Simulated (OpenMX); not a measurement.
The system is TlCl.

```
Tl Cl
1.0
     0.00000    3.21955    3.21955
     3.21955    0.00000    3.21955
     3.21955    3.21955    0.00000
Tl Cl
1 1
Direct
  0.99867 0.00773 0.98761
  0.50642 0.50327 0.49415
```

The cell comes from a database or a generator and needn't be the stable form of this composition.

The cell isn't the ideal one: atoms moved at random, drawn with an rms of 0.05 Å.

Base run:

```yaml
Program: OpenMX 3.8.5
Functional: PBE
Potentials_or_basis: OpenMX 2013 PBE set, Tl8.0-s3p2d2f1, Cl7.0-s2p2d1f1, grid cutoff 500 Ry
k_mesh: 11 × 11 × 11
Occupations: fermi-dirac, width 0.05 eV
Spin: no spin polarisation
```

Its results: band gap on the k mesh 2.55 eV, direct; pressure 1.3 GPa; largest force 0.040 eV/Å.

Task: The run is repeated on the same cell with these changes: k mesh from 11 × 11 × 11 to 3 × 3 × 3. What comes out?

Result: Band gap on the k mesh 3.82 eV, direct; pressure 1.0 GPa; largest force 0.042 eV/Å.

Caveats: some runs use coarse meshes; spin-orbit coupling is left out, which as a rule narrows the gap of such compounds by several tenths of an eV; an odd mesh through Γ misses points on the zone boundary, where band edges often lie; the basis of atomic orbitals isn't converged, which shifts pressures, moduli and gaps.

Of two timed runs behind this (PBE single point; inputs of 2 atoms), the shorter took 88 s of wall time and the longer 2.6 min, on one thread of Arm Neoverse V1. Launch command: `openmx TlCl.dat -nt 1 > TlCl.std`. The hosts were shared with other jobs.
